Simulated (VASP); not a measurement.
## ZrS: single point with PBE

Crystal: ZrS.

```
Zr S
1.0
     0.00000    2.62500    2.62500
     2.62500    0.00000    2.62500
     2.62500    2.62500    0.00000
Zr S
1 1
Direct
  0.96190 0.03810 0.96190
  0.50000 0.50000 0.50000
```

| Quantity | Value |
| --- | --- |
| Program | VASP 6.6.1 |
| Task | single point |
| Functional | PBE |
| Potentials or basis | VASP PAW PBE potentials, release 64 (Zr_sv, S) |
| Cutoff | 520 eV |
| k mesh | 8 × 8 × 8 |
| Occupations | methfessel-paxton, width 0.1 eV |
| Spin | no spin polarisation |
| Dipole correction | no |
| Further INCAR settings | ALGO = Normal; EDIFF = 1e-07; NBANDS = 16 |

```json
{
 "Pressure": "0.7 GPa",
 "Largest force": "1.279 eV/Å",
 "Band gap on the k mesh": "none (metal or under the smearing width)"
}
```

Forces on the atoms (eV/Å):
```
Zr   0.000  1.279  0.000
S    0.000 -1.279  0.000
```

Stress tensor (GPa, compression positive):
```
-2.06  0.00  0.00
 0.00  6.33  0.00
 0.00  0.00 -2.06
```

Levels at points of the mesh, in eV from the Fermi level:
| k point | band 6 | band 7 | band 8 | band 9 | band 10 | band 11 | band 12 | band 13 |
| --- | --- | --- | --- | --- | --- | --- | --- | --- |
| (0.00, 0.00, 0.00) | -3.93 | -3.86 | -3.86 | -1.30 | -1.01 | -1.01 | -0.63 | -0.12 |
| (0.50, 0.00, 0.00) | -8.01 | -5.97 | -5.94 | 1.25 | 1.43 | 1.63 | 1.98 | 4.81 |
| (0.50, 0.50, 0.00) | -6.30 | -5.03 | -4.56 | -2.84 | 0.67 | 2.34 | 2.37 | 2.86 |
| (0.50, 0.00, 0.50) | -6.21 | -4.51 | -4.51 | -3.42 | 0.59 | 2.32 | 2.32 | 2.39 |

It took 18 s on 1 thread of AMD EPYC 9R45 96-Core Processor (Zen 5) (shared host), peak memory 0.15 GiB.

Caveat: forces of over 1 eV/Å show positions far from the minimum, so gaps and moduli don't describe the material at rest.
